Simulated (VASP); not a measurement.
Input of a VASP 6.6.1 run:

File POSCAR:

```
AlP
1.0
    0.0000000000      2.7255000000      2.7255000000
    2.7255000000      0.0000000000      2.7255000000
    2.7255000000      2.7255000000      0.0000000000
P Al
1 1
Direct
    0.7500000000      0.7500000000      0.7500000000
    0.0000000000      0.0000000000      0.0000000000
```

File INCAR.step1:

```
ALGO = Normal
EDIFF = 1E-5
ENCUT = 520
GGA = PE
ISIF = 2
ISMEAR = 0
KPAR = 4
LASPH = T
LCHARG = F
LREAL = F
LWAVE = T
NELM = 60
PREC = Accurate
SIGMA = 0.02
```

File INCAR.step2:

```
ALGO = Normal
EDIFF = 1E-6
ENCUT = 520
GGA = PE
HFSCREEN = 0.2
ISIF = 2
ISMEAR = 0
ISTART = 1
KPAR = 4
LASPH = T
LCHARG = F
LHFCALC = T
LREAL = F
LWAVE = F
NELM = 60
PREC = Accurate
PRECFOCK = Fast
SIGMA = 0.02
```

Contents of KPOINTS:

```
k-points
0
Gamma
  6 6 6
```

The input KPOINTS_OPT:

```
path GXWKGLUWLK,UX
8
line-mode
reciprocal
 0.0000000000  0.0000000000  0.0000000000  G
 0.5000000000  0.0000000000  0.5000000000  X

 0.5000000000  0.0000000000  0.5000000000  X
 0.5000000000  0.2500000000  0.7500000000  W

 0.5000000000  0.2500000000  0.7500000000  W
 0.3750000000  0.3750000000  0.7500000000  K

 0.3750000000  0.3750000000  0.7500000000  K
 0.0000000000  0.0000000000  0.0000000000  G

 0.0000000000  0.0000000000  0.0000000000  G
 0.5000000000  0.5000000000  0.5000000000  L

 0.5000000000  0.5000000000  0.5000000000  L
 0.6250000000  0.2500000000  0.6250000000  U

 0.6250000000  0.2500000000  0.6250000000  U
 0.5000000000  0.2500000000  0.7500000000  W

 0.5000000000  0.2500000000  0.7500000000  W
 0.5000000000  0.5000000000  0.5000000000  L

 0.5000000000  0.5000000000  0.5000000000  L
 0.3750000000  0.3750000000  0.7500000000  K

 0.6250000000  0.2500000000  0.6250000000  U
 0.5000000000  0.0000000000  0.5000000000  X
```

Potentials or basis: VASP PAW PBE potentials, release 64 (P, Al).

Launch:

```sh
$ cat potpaw_PBE.64/P/POTCAR potpaw_PBE.64/Al/POTCAR > POTCAR
$ cp INCAR.step1 INCAR
$ mpirun -np 4 vasp_std > vasp.out
$ cp INCAR.step2 INCAR
$ mpirun -np 4 vasp_std > vasp.out
```

(1) What does it give for the band gap along the path?

(2) What does it give for the band gap on the k mesh?

(3) Estimate the pressure.

Answers

(1) 2.28 eV, indirect (least direct gap 4.29 eV).

(2) 2.28 eV, indirect (least direct gap 4.29 eV).

(3) 1.0 GPa.

Caveat: the PAW data sets were made with another functional, which shifts forces and pressure a little.

**Experimental background.**

A printed reference work, data compilation reports, for a bulk crystal of AlP at 4.2 K: band gap 2.505 eV (indirect).

A measured gap of AlP is 2.505 eV (indirect; 4.2 K; a printed reference work, data compilation); the calculated 2.28 eV misses it by -0.23 eV. The value is that of HSE06, without temperature or zero-point motion.

Timing: the HSE06 band structure behind this (2 atoms in its input) needed 3.5 min on 4 MPI ranks of Intel Xeon Platinum 8259CL (Skylake/Cascade Lake). The host was shared, so the time is rough.
